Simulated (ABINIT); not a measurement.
LaN:

```
La N
1.0
     4.45848    0.00000    0.00000
     0.00000    4.45848    0.00000
     0.00000    0.00000    3.75611
La N
2 2
Cartesian
  0.0000 2.2292 2.7739
  2.2292 0.0000 0.9822
  0.0000 0.0000 0.0000
  2.2292 2.2292 0.0000
```

The cell comes from a database or a generator and needn't be the stable form of this composition.

Base run:

```yaml
Program: ABINIT 10.8.3 (patched build)
Functional: PBE
Potentials_or_basis: unnamed-code NC PBE
Cutoff: 1497 eV
k_mesh: 6 × 6 × 7
Occupations: fermi-dirac, width 0.05 eV
Spin: no spin polarisation
```

Its results: band gap on the k mesh 1.70 eV, indirect (least direct gap 1.97 eV); pressure -0.1 GPa; largest force 0.019 eV/Å.

**Question.** The run is repeated on the same cell with these changes: potentials or basis from unnamed-code NC PBE to SPMS NC PBE v1.0; cutoff from 1497 eV to 1197 eV. What comes out?

**Answer.** Band gap on the k mesh 1.71 eV, indirect (least direct gap 1.97 eV); pressure 0.6 GPa; largest force 0.017 eV/Å.

Caveats: spin-orbit coupling is left out, which moves the levels of the heavy elements; an odd mesh through Γ misses points on the zone boundary, where band edges often lie.

Of two timed runs behind this (PBE single point; inputs of 4 atoms), the shorter took 6.7 min of wall time and the longer 18 min, on one thread of Arm Neoverse V1. Launch command: `abinit run.abi > log 2>&1`. The hosts were shared with other jobs, which can slow a run.
